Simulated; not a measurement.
A relaxation computed with an electronic-structure code, from input to last step.

```yaml
crystal:
  lattice:
    - [0.0, 3.8216292829, 3.8216292829]
    - [3.8216292829, 0.0, 3.8216292829]
    - [3.8216292829, 3.8216292829, 0.0]
  atoms:
    - { symbol: Sr, position: [0.5, 0.5, 0.5] }
    - { symbol: Sr, position: [0.75, 0.75, 0.75] }
    - { symbol: Ir, position: [0.125, 0.125, 0.125] }
    - { symbol: Ir, position: [0.625, 0.125, 0.125] }
    - { symbol: Ir, position: [0.125, 0.125, 0.625] }
    - { symbol: Ir, position: [0.125, 0.625, 0.125] }
basis:
  ecutwfc: 420
kpoints:
  mp_grid: { grid: [8, 8, 8] }
hamiltonian:
  xc: pbesol
scf:
  occupations: { method: gaussian, width: 0.1 }
output:
  forces: true
  stress: true
  eigenvalues: true
relax:
  adjacent_minimum: "off"
  f_tol: 0.005
  max_steps: 80
  cell: { stress_tol: 0.05 }
```

```bash
dft run input.yaml --threads 1 --pin off --max-ram 2560MiB --backend cpu --events-out ev --progress --plain --runs-dir out
```

Computed with DFT PBEsol, scalar-relativistic, plane waves, PAW.

Of 4 frames 3 are shown, positions in Å and forces in eV/Å; the SCF threshold varies from step to step. Steps run on the plane waves of an earlier cell, with a Pulay correction in the pressure. The basis is chosen afresh for the last frame, the zero of the energies, and at times for earlier ones too; energy and pressure step there, also at an unchanged geometry. The mark taken_back stands on steps that the optimiser undid.

```xyz
6
Lattice="0.0000 3.8216 3.8216 3.8216 0.0000 3.8216 3.8216 3.8216 0.0000" Properties=species:S:1:pos:R:3:forces:R:3 pbc="T T T" step=1 free_energy_over_end_meV_per_atom=0.02 pressure_GPa=-0.25
Sr    3.8216    3.8216    3.8216    0.0000    0.0000    0.0000
Sr    5.7324    5.7324    5.7324    0.0000    0.0000    0.0000
Ir    0.9554    0.9554    0.9554    0.0000    0.0000    0.0000
Ir    0.9554    2.8662    2.8662    0.0000    0.0000    0.0000
Ir    2.8662    2.8662    0.9554    0.0000    0.0000    0.0000
Ir    2.8662    0.9554    2.8662    0.0000    0.0000    0.0000
6
Lattice="0.0000 3.8166 3.8166 3.8166 0.0000 3.8166 3.8166 3.8166 0.0000" Properties=species:S:1:pos:R:3:forces:R:3 pbc="T T T" step=2 free_energy_over_end_meV_per_atom=0.04 pressure_GPa=0.41 taken_back
Sr    3.8166    3.8166    3.8166    0.0000    0.0000    0.0000
Sr    5.7249    5.7249    5.7249    0.0000    0.0000    0.0000
Ir    0.9541    0.9541    0.9541    0.0000    0.0000    0.0000
Ir    0.9541    2.8624    2.8624    0.0000    0.0000    0.0000
Ir    2.8624    2.8624    0.9541    0.0000    0.0000    0.0000
Ir    2.8624    0.9541    2.8624    0.0000    0.0000    0.0000
6
Lattice="0.0000 3.8197 3.8197 3.8197 0.0000 3.8197 3.8197 3.8197 0.0000" Properties=species:S:1:pos:R:3:forces:R:3 pbc="T T T" step=4 free_energy_over_end_meV_per_atom=0.00 pressure_GPa=0.00
Sr    3.8197    3.8197    3.8197    0.0000    0.0000    0.0000
Sr    5.7296    5.7296    5.7296    0.0000    0.0000    0.0000
Ir    0.9549    0.9549    0.9549    0.0000    0.0000    0.0000
Ir    0.9549    2.8648    2.8648    0.0000    0.0000    0.0000
Ir    2.8648    2.8648    0.9549    0.0000    0.0000    0.0000
Ir    2.8648    0.9549    2.8648    0.0000    0.0000    0.0000
```

It took 45 s on 1 thread of Arm Neoverse V2, with other jobs on the host, peak memory 0.44 GiB.

Spin–orbit coupling is left out, which can shift energies with elements as heavy as these.